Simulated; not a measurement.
**How much do the gradients of SiO₂ depend on the method?**

Cell: a Materials Project structure (computed, not necessarily an observed phase), taken as it stands.

```cif
data_SiO2
_symmetry_space_group_name_H-M 'P2_1'
_symmetry_Int_Tables_number 4
_cell_length_a 5.1868
_cell_length_b 8.4647
_cell_length_c 5.2265
_cell_angle_alpha 90.000
_cell_angle_beta 119.216
_cell_angle_gamma 90.000
loop_
_atom_site_label
_atom_site_type_symbol
_atom_site_symmetry_multiplicity
_atom_site_Wyckoff_symbol
_atom_site_fract_x
_atom_site_fract_y
_atom_site_fract_z
Si1 Si 2 a 0.6224 0.9388 0.3524
Si3 Si 2 a 0.2891 0.0636 0.6857
O5 O 2 a 0.9386 0.0266 0.5291
O7 O 2 a 0.4408 0.0122 0.0264
O8 O 2 a 0.5637 0.4651 0.4762
O9 O 2 a 0.3335 0.2511 0.6660
```

One atom of each set is listed.

First run. Computed with an electronic-structure code: DFT, PBE, plane waves and PAW, scalar-relativistic, 420 eV cutoff, Γ-centred 5×3×5 k-points, Fermi–Dirac smearing 0.02 eV.

```tsv
site	V_zz (10²¹ V/m²)	η
Si1	0.23	0.16
Si3	0.20	0.42
O5	10.47	0.05
O7	10.64	0.02
O8	10.29	0.08
O9	10.68	0.00
```

Second run. The same atoms and settings, except that the functional is r2SCAN and the cutoff is 500 eV.

(1) What does the second run give?

Results:

(1) 

```csv
site,V_zz,η,change of V_zz
Si1,0.22,0.12,-0.01
Si3,0.19,0.44,-0.01
O5,10.36,0.05,-0.11
O7,10.53,0.02,-0.11
O8,10.18,0.09,-0.11
O9,10.56,0.00,-0.12
```

The largest change of V_zz is on O9, from 10.68 to 10.56. In per cent, |V_zz| changes by -1 on O (all sites that start above 0.5).

Of two timed runs behind this (inputs of 12 atoms), the shorter took 20 s of wall time and the longer 41 s, on one thread of Intel Xeon Platinum 8375C (Ice Lake). Launch command: `dft run input.yaml --threads 1 --pin off --max-ram 2560MiB --backend cpu --events-out ev --progress --plain --runs-dir out`. The hosts were shared with other jobs. The program was a development build.
